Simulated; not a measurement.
Band table of AgBiS₂

```yaml
crystal:
  lattice:
    - [2.02487, 1.16906, 6.36969]
    - [-2.02487, 1.16906, 6.36969]
    - [0.00000, -2.33812, 6.36969]
  atoms:
    - { symbol: Ag, position: [0.50000, 0.50000, 0.50000] }
    - { symbol: Bi, position: [0.00000, 0.00000, 0.00000] }
    - { symbol: S, position: [0.24741, 0.24741, 0.24741] }
    - { symbol: S, position: [0.75259, 0.75259, 0.75259] }
```

Atoms are numbered in the order listed.

The cell is the one relaxed in the Materials Project (mp-29678), not relaxed further here; entries there can be hypothetical.

No spin–orbit coupling, which matters for the heavy atoms here.

Theory: DFT, PBEsol, all-electron LAPW, scalar-relativistic.

Sampling and basis: a Γ-centred 8×8×8 k mesh, Fermi–Dirac smearing of 0.03 eV, basis error target 0.5 meV/atom, no spin polarisation.

Path points, in fractions of the reciprocal vectors: Γ (0.000, 0.000, 0.000), T (0.500, 0.500, 0.500), H2 (0.811, 0.189, 0.500), H0 (0.500, -0.189, 0.189), L (0.500, 0.000, 0.000), S0 (0.345, -0.345, 0.000), S2 (0.655, 0.000, 0.345), F (0.500, 0.000, 0.500). Levels in eV from the valence-band top; bands 29 to 49, counted from the lowest band of the run. The gap is 0.40 eV, indirect from the line Γ–S0 (0.345, -0.345, 0) to T (0.5, 0.5, 0.5).

```
# k(1/Å) point b29 b30 b31 b32 b33 b34 b35 b36 b37 b38 b39 b40 b41 b42 b43 b44 b45 b46 b47 b48 b49
0.000 Γ -14.33 -12.38 -9.35 -4.12 -4.12 -3.75 -3.23 -3.23 -2.35 -2.17 -2.17 -1.88 -0.73 -0.73 0.62 1.82 1.82 3.88 7.26 7.26 7.43
0.035 - -14.33 -12.39 -9.35 -4.12 -4.12 -3.75 -3.23 -3.23 -2.36 -2.17 -2.17 -1.86 -0.74 -0.74 0.62 1.83 1.83 3.88 7.26 7.26 7.33
0.070 - -14.33 -12.41 -9.33 -4.12 -4.12 -3.78 -3.23 -3.23 -2.39 -2.16 -2.16 -1.81 -0.76 -0.76 0.61 1.85 1.85 3.91 7.15 7.25 7.25
0.106 - -14.32 -12.43 -9.29 -4.12 -4.12 -3.82 -3.23 -3.23 -2.42 -2.14 -2.14 -1.73 -0.79 -0.79 0.60 1.89 1.89 3.95 6.95 7.23 7.23
0.141 - -14.30 -12.47 -9.25 -4.13 -4.13 -3.88 -3.23 -3.23 -2.46 -2.11 -2.11 -1.63 -0.83 -0.83 0.59 1.94 1.94 4.01 6.74 7.19 7.19
0.176 - -14.29 -12.51 -9.20 -4.13 -4.13 -3.94 -3.23 -3.23 -2.49 -2.09 -2.09 -1.53 -0.88 -0.88 0.57 2.00 2.00 4.08 6.53 7.14 7.14
0.211 - -14.27 -12.56 -9.14 -4.13 -4.13 -4.01 -3.23 -3.23 -2.52 -2.05 -2.05 -1.42 -0.94 -0.94 0.55 2.07 2.07 4.16 6.32 7.06 7.06
0.247 - -14.25 -12.61 -9.09 -4.14 -4.14 -4.09 -3.24 -3.24 -2.55 -2.01 -2.01 -1.32 -1.00 -1.00 0.53 2.14 2.14 4.25 6.13 6.96 6.96
0.282 - -14.23 -12.65 -9.03 -4.16 -4.14 -4.14 -3.24 -3.24 -2.57 -1.97 -1.97 -1.21 -1.06 -1.06 0.50 2.21 2.21 4.34 5.95 6.86 6.86
0.317 - -14.21 -12.70 -8.97 -4.23 -4.15 -4.15 -3.24 -3.24 -2.59 -1.92 -1.92 -1.13 -1.13 -1.12 0.48 2.28 2.28 4.44 5.79 6.75 6.75
0.352 - -14.19 -12.74 -8.92 -4.29 -4.15 -4.15 -3.24 -3.24 -2.60 -1.88 -1.88 -1.19 -1.19 -1.03 0.46 2.35 2.35 4.53 5.66 6.65 6.65
0.388 - -14.18 -12.78 -8.88 -4.33 -4.15 -4.15 -3.24 -3.24 -2.61 -1.83 -1.83 -1.25 -1.25 -0.96 0.44 2.40 2.40 4.61 5.56 6.57 6.57
0.423 - -14.16 -12.81 -8.85 -4.37 -4.15 -4.15 -3.24 -3.24 -2.62 -1.79 -1.79 -1.30 -1.30 -0.91 0.42 2.44 2.44 4.67 5.48 6.50 6.50
0.458 - -14.15 -12.82 -8.83 -4.39 -4.16 -4.16 -3.24 -3.24 -2.62 -1.76 -1.76 -1.33 -1.33 -0.87 0.41 2.47 2.47 4.71 5.44 6.46 6.46
0.493 T -14.15 -12.83 -8.82 -4.40 -4.16 -4.16 -3.24 -3.24 -2.63 -1.75 -1.75 -1.35 -1.35 -0.86 0.40 2.48 2.48 4.73 5.42 6.45 6.45
0.562 - -14.14 -12.82 -8.84 -4.39 -4.15 -4.14 -3.25 -3.25 -2.66 -1.88 -1.85 -1.44 -1.29 -0.68 0.50 2.41 2.47 4.79 5.30 6.40 6.48
0.631 - -14.10 -12.79 -8.90 -4.36 -4.14 -4.09 -3.29 -3.28 -2.76 -2.14 -2.07 -1.50 -1.23 -0.40 0.77 2.27 2.46 4.93 5.02 6.26 6.58
0.700 - -14.03 -12.75 -8.99 -4.30 -4.12 -4.01 -3.38 -3.36 -2.91 -2.45 -2.20 -1.52 -1.24 -0.22 1.12 2.16 2.42 4.74 5.11 6.05 6.69
0.769 - -13.94 -12.70 -9.12 -4.25 -4.08 -3.93 -3.60 -3.49 -3.02 -2.69 -2.24 -1.52 -1.30 -0.22 1.48 2.19 2.33 4.56 5.29 5.84 6.73
0.838 - -13.82 -12.63 -9.27 -4.21 -4.08 -3.89 -3.84 -3.61 -3.05 -2.83 -2.25 -1.54 -1.40 -0.38 1.74 2.25 2.34 4.54 5.46 5.68 6.65
0.907 - -13.69 -12.55 -9.45 -4.33 -4.16 -4.03 -3.84 -3.60 -3.06 -2.86 -2.24 -1.57 -1.53 -0.64 1.69 2.37 2.57 4.65 5.59 5.60 6.56
0.976 - -13.53 -12.47 -9.65 -4.61 -4.25 -4.17 -3.75 -3.54 -3.05 -2.79 -2.23 -1.68 -1.64 -0.91 1.46 2.59 2.80 4.82 5.61 5.69 6.54
1.044 - -13.35 -12.40 -9.86 -4.88 -4.46 -4.18 -3.65 -3.52 -3.03 -2.65 -2.21 -1.84 -1.79 -1.13 1.23 2.81 3.00 4.97 5.74 5.77 6.61
1.113 - -13.16 -12.32 -10.08 -5.09 -4.63 -4.22 -3.57 -3.51 -2.99 -2.44 -2.22 -2.01 -1.97 -1.27 1.04 3.00 3.14 5.07 5.76 6.03 6.75
1.182 - -12.96 -12.26 -10.30 -5.25 -4.77 -4.29 -3.52 -3.52 -2.95 -2.32 -2.30 -2.20 -2.00 -1.33 0.92 3.18 3.22 5.15 5.78 6.31 6.91
1.251 - -12.76 -12.22 -10.50 -5.34 -4.86 -4.38 -3.53 -3.49 -2.93 -2.57 -2.47 -2.02 -1.96 -1.32 0.89 3.24 3.34 5.19 5.81 6.57 7.06
1.320 - -12.57 -12.19 -10.69 -5.37 -4.90 -4.50 -3.54 -3.49 -2.93 -2.82 -2.59 -1.93 -1.92 -1.19 0.95 3.21 3.49 5.17 5.85 6.75 7.15
1.389 - -12.40 -12.18 -10.83 -5.34 -4.91 -4.63 -3.55 -3.53 -3.05 -2.96 -2.66 -1.95 -1.87 -0.95 1.10 3.12 3.61 5.05 5.92 6.85 7.10
1.458 H2 -12.28 -12.19 -10.93 -5.26 -4.86 -4.76 -3.61 -3.57 -3.23 -2.99 -2.69 -2.03 -1.84 -0.66 1.34 2.99 3.65 4.88 6.02 6.86 6.90
1.483 - -12.27 -12.20 -10.93 -5.25 -4.86 -4.77 -3.63 -3.57 -3.24 -2.99 -2.69 -2.05 -1.84 -0.63 1.38 2.96 3.65 4.87 6.04 6.81 6.92
1.508 - -12.26 -12.20 -10.94 -5.23 -4.88 -4.77 -3.65 -3.57 -3.25 -3.00 -2.68 -2.08 -1.82 -0.61 1.43 2.91 3.65 4.85 6.06 6.74 6.94
1.533 - -12.26 -12.20 -10.94 -5.21 -4.90 -4.76 -3.68 -3.57 -3.26 -3.00 -2.66 -2.12 -1.79 -0.60 1.51 2.84 3.65 4.84 6.10 6.67 6.96
1.558 - -12.25 -12.20 -10.94 -5.19 -4.92 -4.75 -3.70 -3.56 -3.27 -3.00 -2.64 -2.16 -1.77 -0.60 1.59 2.75 3.66 4.83 6.14 6.61 6.98
1.583 - -12.25 -12.20 -10.95 -5.17 -4.95 -4.74 -3.72 -3.56 -3.27 -3.00 -2.62 -2.20 -1.75 -0.60 1.67 2.67 3.67 4.82 6.18 6.55 7.00
1.608 - -12.24 -12.20 -10.95 -5.15 -4.97 -4.74 -3.73 -3.56 -3.27 -3.00 -2.61 -2.22 -1.74 -0.60 1.73 2.61 3.67 4.82 6.22 6.50 7.01
1.633 - -12.24 -12.20 -10.95 -5.14 -4.98 -4.73 -3.73 -3.56 -3.27 -3.00 -2.60 -2.23 -1.74 -0.60 1.76 2.59 3.67 4.82 6.24 6.48 7.01
1.658 - -12.24 -12.20 -10.95 -5.15 -4.97 -4.74 -3.73 -3.56 -3.27 -3.00 -2.61 -2.22 -1.74 -0.60 1.73 2.61 3.67 4.82 6.22 6.50 7.01
1.683 - -12.25 -12.20 -10.95 -5.17 -4.95 -4.74 -3.72 -3.56 -3.27 -3.00 -2.62 -2.20 -1.75 -0.60 1.67 2.67 3.67 4.82 6.18 6.55 7.00
1.708 - -12.25 -12.20 -10.94 -5.19 -4.92 -4.75 -3.70 -3.56 -3.27 -3.00 -2.64 -2.16 -1.77 -0.60 1.59 2.75 3.66 4.83 6.14 6.61 6.98
1.733 - -12.26 -12.20 -10.94 -5.21 -4.90 -4.76 -3.68 -3.57 -3.26 -3.00 -2.66 -2.12 -1.79 -0.60 1.51 2.84 3.65 4.84 6.10 6.67 6.96
1.758 - -12.26 -12.20 -10.94 -5.23 -4.88 -4.77 -3.65 -3.57 -3.25 -3.00 -2.68 -2.08 -1.82 -0.61 1.43 2.91 3.65 4.85 6.06 6.74 6.94
1.783 - -12.27 -12.20 -10.93 -5.25 -4.86 -4.77 -3.63 -3.57 -3.24 -2.99 -2.69 -2.05 -1.84 -0.63 1.38 2.96 3.65 4.87 6.04 6.81 6.92
1.808 H0 -12.28 -12.19 -10.93 -5.26 -4.86 -4.76 -3.61 -3.57 -3.23 -2.99 -2.69 -2.03 -1.84 -0.66 1.34 2.99 3.65 4.88 6.02 6.86 6.90
1.850 - -12.24 -12.21 -10.95 -5.19 -4.84 -4.81 -3.67 -3.60 -3.30 -3.00 -2.70 -2.09 -1.83 -0.48 1.51 2.89 3.61 4.80 6.09 6.64 6.91
1.892 - -12.23 -12.22 -10.94 -5.14 -4.89 -4.75 -3.72 -3.63 -3.34 -3.01 -2.70 -2.15 -1.82 -0.32 1.69 2.79 3.49 4.76 6.17 6.41 6.92
1.934 - -12.25 -12.22 -10.92 -5.15 -4.88 -4.68 -3.77 -3.68 -3.36 -3.01 -2.71 -2.23 -1.82 -0.19 1.89 2.70 3.31 4.78 6.13 6.29 6.92
1.976 - -12.28 -12.24 -10.87 -5.19 -4.82 -4.60 -3.78 -3.71 -3.35 -3.01 -2.71 -2.30 -1.82 -0.09 2.10 2.63 3.07 4.84 5.90 6.38 6.92
2.018 - -12.30 -12.27 -10.82 -5.26 -4.76 -4.53 -3.77 -3.72 -3.33 -3.00 -2.71 -2.38 -1.82 -0.05 2.30 2.60 2.80 4.92 5.67 6.49 6.93
2.060 - -12.33 -12.31 -10.76 -5.33 -4.72 -4.46 -3.71 -3.70 -3.30 -2.99 -2.71 -2.46 -1.83 -0.09 2.44 2.57 2.62 5.03 5.46 6.59 6.94
2.102 - -12.36 -12.35 -10.70 -5.39 -4.70 -4.42 -3.64 -3.62 -3.25 -2.98 -2.70 -2.53 -1.84 -0.19 2.19 2.69 2.71 5.16 5.27 6.68 6.97
2.143 - -12.39 -12.38 -10.64 -5.45 -4.70 -4.41 -3.54 -3.51 -3.18 -2.95 -2.69 -2.61 -1.85 -0.35 1.90 2.80 2.88 5.10 5.29 6.76 7.01
2.185 - -12.43 -12.40 -10.59 -5.50 -4.71 -4.41 -3.43 -3.39 -3.07 -2.91 -2.68 -2.68 -1.87 -0.56 1.62 2.94 3.03 4.96 5.43 6.81 7.07
2.227 - -12.46 -12.42 -10.55 -5.54 -4.73 -4.42 -3.33 -3.30 -2.92 -2.85 -2.76 -2.64 -1.90 -0.80 1.37 3.10 3.15 4.84 5.56 6.84 7.16
2.269 - -12.48 -12.44 -10.52 -5.57 -4.75 -4.43 -3.25 -3.24 -2.83 -2.80 -2.72 -2.57 -1.93 -1.07 1.15 3.24 3.25 4.74 5.68 6.85 7.28
2.311 - -12.50 -12.45 -10.49 -5.60 -4.76 -4.43 -3.21 -3.18 -2.90 -2.78 -2.50 -2.46 -1.98 -1.34 0.97 3.31 3.37 4.66 5.77 6.84 7.44
2.353 - -12.51 -12.46 -10.48 -5.61 -4.77 -4.44 -3.19 -3.11 -2.97 -2.76 -2.35 -2.26 -2.04 -1.59 0.86 3.36 3.45 4.61 5.83 6.83 7.62
2.395 L -12.52 -12.46 -10.47 -5.62 -4.77 -4.44 -3.19 -3.07 -3.01 -2.76 -2.30 -2.12 -2.08 -1.75 0.83 3.37 3.48 4.60 5.85 6.83 7.73
2.460 - -12.65 -12.35 -10.44 -5.58 -4.77 -4.44 -3.24 -3.10 -3.03 -2.77 -2.28 -2.11 -2.05 -1.67 0.85 3.34 3.47 4.61 5.78 6.84 7.72
2.525 - -12.83 -12.26 -10.37 -5.49 -4.74 -4.42 -3.41 -3.11 -3.07 -2.79 -2.24 -2.08 -1.98 -1.49 0.94 3.26 3.44 4.64 5.60 6.87 7.68
2.590 - -13.03 -12.20 -10.25 -5.33 -4.71 -4.39 -3.61 -3.13 -3.12 -2.84 -2.21 -2.02 -1.91 -1.25 1.07 3.12 3.39 4.67 5.37 6.86 7.62
2.655 - -13.22 -12.18 -10.11 -5.14 -4.67 -4.35 -3.76 -3.19 -3.11 -2.88 -2.18 -1.92 -1.84 -1.01 1.24 2.95 3.31 4.69 5.18 6.82 7.52
2.720 - -13.41 -12.18 -9.96 -4.93 -4.62 -4.30 -3.83 -3.25 -3.10 -2.92 -2.16 -1.80 -1.78 -0.80 1.38 2.78 3.20 4.63 5.11 6.74 7.39
2.785 - -13.59 -12.20 -9.81 -4.76 -4.54 -4.25 -3.80 -3.29 -3.09 -2.94 -2.15 -1.74 -1.67 -0.64 1.41 2.65 3.07 4.55 5.17 6.66 7.27
2.850 - -13.76 -12.23 -9.68 -4.67 -4.40 -4.21 -3.66 -3.32 -3.07 -2.90 -2.14 -1.72 -1.53 -0.52 1.28 2.57 2.90 4.58 5.30 6.57 7.16
2.915 - -13.91 -12.26 -9.57 -4.61 -4.27 -4.17 -3.51 -3.33 -3.04 -2.76 -2.14 -1.71 -1.38 -0.49 1.10 2.42 2.72 4.76 5.47 6.50 7.08
2.980 - -14.03 -12.29 -9.49 -4.52 -4.15 -4.14 -3.42 -3.33 -3.00 -2.47 -2.14 -1.73 -1.23 -0.58 0.99 2.20 2.52 4.95 5.69 6.50 7.05
3.045 - -14.14 -12.32 -9.43 -4.41 -4.13 -4.03 -3.36 -3.31 -2.96 -2.14 -2.08 -1.76 -1.08 -0.82 0.99 1.93 2.31 4.94 5.96 6.67 7.06
3.111 - -14.22 -12.35 -9.39 -4.29 -4.12 -3.93 -3.31 -3.28 -2.88 -2.15 -1.82 -1.64 -1.16 -0.95 1.04 1.69 2.12 4.68 6.30 7.04 7.11
3.176 - -14.28 -12.37 -9.37 -4.19 -4.12 -3.84 -3.27 -3.25 -2.75 -2.16 -1.86 -1.54 -1.22 -0.84 0.94 1.65 1.96 4.31 6.67 7.18 7.41
3.241 - -14.32 -12.38 -9.36 -4.14 -4.12 -3.77 -3.24 -3.23 -2.55 -2.17 -1.94 -1.84 -0.88 -0.76 0.73 1.76 1.86 4.00 7.03 7.24 7.42
3.306 Γ -14.33 -12.38 -9.35 -4.12 -4.12 -3.75 -3.23 -3.23 -2.35 -2.17 -2.17 -1.88 -0.73 -0.73 0.62 1.82 1.82 3.88 7.26 7.26 7.43
3.382 - -14.32 -12.38 -9.36 -4.14 -4.12 -3.78 -3.24 -3.24 -2.60 -2.16 -1.86 -1.85 -0.92 -0.79 0.77 1.72 1.89 4.05 6.95 7.23 7.43
3.458 - -14.27 -12.36 -9.38 -4.21 -4.14 -3.87 -3.28 -3.26 -2.81 -2.15 -1.76 -1.47 -1.31 -0.95 1.05 1.52 2.09 4.46 6.51 7.11 7.45
3.535 - -14.18 -12.33 -9.41 -4.30 -4.25 -3.95 -3.35 -3.28 -2.93 -2.18 -1.74 -1.60 -1.29 -1.01 1.30 1.38 2.42 4.90 6.09 6.84 7.16
3.611 - -14.06 -12.29 -9.48 -4.44 -4.40 -3.95 -3.43 -3.30 -2.98 -2.35 -2.05 -1.62 -1.39 -0.69 1.34 1.51 2.76 5.20 5.71 6.55 6.91
3.688 - -13.92 -12.25 -9.57 -4.62 -4.50 -3.92 -3.53 -3.33 -3.01 -2.69 -2.17 -1.99 -1.16 -0.42 1.41 1.70 3.01 5.16 5.42 6.40 6.81
3.764 - -13.74 -12.20 -9.70 -4.74 -4.59 -3.88 -3.64 -3.40 -3.04 -3.02 -2.34 -2.26 -0.93 -0.22 1.56 1.89 3.11 4.87 5.23 6.35 6.86
3.840 - -13.54 -12.16 -9.86 -4.81 -4.67 -3.84 -3.75 -3.52 -3.35 -3.02 -2.61 -2.35 -0.74 -0.09 1.75 2.08 3.08 4.53 5.16 6.30 6.98
3.917 - -13.32 -12.13 -10.05 -4.81 -4.74 -3.86 -3.80 -3.70 -3.60 -3.01 -2.76 -2.43 -0.61 -0.02 1.93 2.27 3.01 4.24 5.19 6.24 7.06
3.993 - -13.08 -12.12 -10.26 -4.80 -4.80 -4.00 -3.89 -3.75 -3.75 -3.00 -2.82 -2.52 -0.58 0.00 2.05 2.43 2.98 4.07 5.31 6.19 7.04
4.069 - -12.84 -12.11 -10.47 -4.84 -4.83 -4.18 -3.96 -3.78 -3.72 -3.00 -2.83 -2.60 -0.66 -0.02 2.06 2.57 3.04 4.06 5.49 6.17 6.95
4.146 - -12.61 -12.13 -10.67 -4.93 -4.87 -4.38 -3.89 -3.72 -3.70 -3.01 -2.78 -2.66 -0.85 -0.09 2.00 2.66 3.19 4.19 5.73 6.18 6.86
4.222 - -12.41 -12.15 -10.83 -5.05 -4.88 -4.56 -3.78 -3.68 -3.60 -3.01 -2.69 -2.67 -1.11 -0.21 1.90 2.69 3.40 4.40 6.00 6.22 6.82
4.298 - -12.27 -12.19 -10.93 -5.13 -4.89 -4.71 -3.73 -3.62 -3.44 -3.01 -2.68 -2.49 -1.41 -0.38 1.81 2.67 3.58 4.63 6.26 6.26 6.86
4.375 S0 -12.24 -12.20 -10.95 -5.14 -4.98 -4.73 -3.73 -3.56 -3.27 -3.00 -2.60 -2.23 -1.74 -0.60 1.76 2.59 3.67 4.82 6.24 6.48 7.01
4.399 - -12.24 -12.20 -10.95 -5.15 -4.97 -4.74 -3.73 -3.56 -3.28 -3.00 -2.61 -2.23 -1.73 -0.58 1.75 2.61 3.67 4.81 6.23 6.48 7.00
4.423 - -12.24 -12.21 -10.95 -5.15 -4.95 -4.74 -3.72 -3.57 -3.29 -3.00 -2.63 -2.22 -1.73 -0.55 1.71 2.65 3.66 4.80 6.21 6.50 6.98
4.447 - -12.24 -12.21 -10.95 -5.16 -4.93 -4.75 -3.72 -3.57 -3.30 -3.00 -2.65 -2.20 -1.75 -0.52 1.67 2.71 3.64 4.80 6.18 6.52 6.96
4.470 - -12.23 -12.21 -10.95 -5.17 -4.90 -4.76 -3.71 -3.58 -3.31 -3.01 -2.67 -2.17 -1.77 -0.49 1.62 2.77 3.62 4.79 6.15 6.54 6.95
4.494 - -12.23 -12.21 -10.95 -5.17 -4.88 -4.78 -3.70 -3.59 -3.31 -3.01 -2.69 -2.14 -1.80 -0.47 1.59 2.82 3.60 4.79 6.13 6.57 6.93
4.518 - -12.23 -12.21 -10.95 -5.18 -4.86 -4.79 -3.69 -3.60 -3.32 -3.01 -2.70 -2.11 -1.82 -0.45 1.56 2.85 3.59 4.79 6.12 6.58 6.92
4.542 - -12.23 -12.21 -10.95 -5.18 -4.85 -4.80 -3.68 -3.61 -3.32 -3.01 -2.70 -2.10 -1.83 -0.44 1.55 2.87 3.59 4.79 6.11 6.59 6.91
4.566 - -12.23 -12.21 -10.95 -5.18 -4.86 -4.79 -3.69 -3.60 -3.32 -3.01 -2.70 -2.11 -1.82 -0.45 1.56 2.85 3.59 4.79 6.12 6.58 6.92
4.590 - -12.23 -12.21 -10.95 -5.17 -4.88 -4.78 -3.70 -3.59 -3.31 -3.01 -2.69 -2.14 -1.80 -0.47 1.59 2.82 3.60 4.79 6.13 6.57 6.93
4.614 - -12.23 -12.21 -10.95 -5.17 -4.90 -4.76 -3.71 -3.58 -3.31 -3.01 -2.67 -2.17 -1.77 -0.49 1.62 2.77 3.62 4.79 6.15 6.54 6.95
4.638 - -12.24 -12.21 -10.95 -5.16 -4.93 -4.75 -3.72 -3.57 -3.30 -3.00 -2.65 -2.20 -1.75 -0.52 1.67 2.71 3.64 4.80 6.18 6.52 6.96
4.661 - -12.24 -12.21 -10.95 -5.15 -4.95 -4.74 -3.72 -3.57 -3.29 -3.00 -2.63 -2.22 -1.73 -0.55 1.71 2.65 3.66 4.80 6.21 6.50 6.98
4.685 - -12.24 -12.20 -10.95 -5.15 -4.97 -4.74 -3.73 -3.56 -3.28 -3.00 -2.61 -2.23 -1.73 -0.58 1.75 2.61 3.67 4.81 6.23 6.48 7.00
4.709 S2 -12.24 -12.20 -10.95 -5.14 -4.98 -4.73 -3.73 -3.56 -3.27 -3.00 -2.60 -2.23 -1.74 -0.60 1.76 2.59 3.67 4.82 6.24 6.48 7.01
4.744 - -12.27 -12.20 -10.93 -5.13 -5.04 -4.71 -3.74 -3.55 -3.21 -3.00 -2.53 -2.09 -1.88 -0.71 1.74 2.54 3.66 4.88 6.19 6.58 7.10
4.778 - -12.29 -12.21 -10.90 -5.10 -5.09 -4.68 -3.75 -3.55 -3.17 -2.99 -2.44 -2.03 -1.96 -0.82 1.74 2.48 3.62 4.92 6.11 6.69 7.20
4.813 - -12.32 -12.23 -10.87 -5.16 -5.04 -4.63 -3.75 -3.55 -3.13 -2.98 -2.33 -2.15 -1.84 -0.92 1.75 2.40 3.55 4.93 6.00 6.82 7.30
4.847 - -12.34 -12.26 -10.83 -5.21 -4.98 -4.59 -3.76 -3.56 -3.11 -2.97 -2.35 -2.13 -1.74 -1.01 1.77 2.32 3.46 4.92 5.87 6.96 7.39
4.881 - -12.36 -12.29 -10.79 -5.27 -4.90 -4.53 -3.77 -3.57 -3.09 -2.97 -2.47 -1.98 -1.71 -1.04 1.80 2.22 3.36 4.90 5.73 7.11 7.48
4.916 - -12.38 -12.32 -10.75 -5.31 -4.80 -4.47 -3.78 -3.59 -3.08 -2.96 -2.60 -1.81 -1.75 -1.01 1.85 2.10 3.24 4.85 5.58 7.27 7.57
4.950 - -12.40 -12.34 -10.71 -5.36 -4.69 -4.41 -3.79 -3.60 -3.08 -2.97 -2.73 -1.85 -1.63 -0.94 1.90 1.97 3.13 4.80 5.42 7.43 7.65
4.985 - -12.42 -12.37 -10.68 -5.39 -4.57 -4.35 -3.79 -3.61 -3.09 -2.97 -2.84 -1.98 -1.45 -0.84 1.82 1.97 3.04 4.74 5.26 7.58 7.73
5.019 - -12.44 -12.40 -10.65 -5.42 -4.44 -4.28 -3.80 -3.63 -3.12 -2.99 -2.93 -2.12 -1.26 -0.75 1.66 2.05 2.95 4.69 5.09 7.73 7.80
5.054 - -12.45 -12.42 -10.62 -5.45 -4.30 -4.21 -3.81 -3.64 -3.17 -3.02 -2.97 -2.25 -1.07 -0.67 1.50 2.13 2.88 4.64 4.93 7.82 7.90
5.088 - -12.46 -12.43 -10.61 -5.47 -4.16 -4.15 -3.81 -3.65 -3.25 -3.07 -2.99 -2.36 -0.90 -0.60 1.34 2.21 2.83 4.60 4.78 7.88 8.00
5.123 - -12.47 -12.45 -10.59 -5.49 -4.09 -4.03 -3.81 -3.66 -3.32 -3.13 -3.00 -2.44 -0.76 -0.55 1.20 2.29 2.80 4.56 4.67 7.91 8.09
5.157 - -12.47 -12.45 -10.58 -5.50 -4.05 -3.94 -3.81 -3.66 -3.37 -3.19 -3.00 -2.49 -0.66 -0.52 1.10 2.33 2.77 4.53 4.60 7.93 8.14
5.191 F -12.47 -12.46 -10.58 -5.50 -4.03 -3.90 -3.81 -3.67 -3.39 -3.22 -3.01 -2.50 -0.62 -0.51 1.06 2.35 2.77 4.52 4.58 7.94 8.16
```

Timing: the run behind this (4 atoms in its input) took 2.7 min (wall time) on one thread of Arm Neoverse V1, with a peak memory of 0.73 GiB. The command was `dft run input.yaml --threads 1 --pin off --max-ram 4096MiB --backend cpu --events-out ev --progress --plain --runs-dir out`. The host was shared with other jobs. The program was a development build.
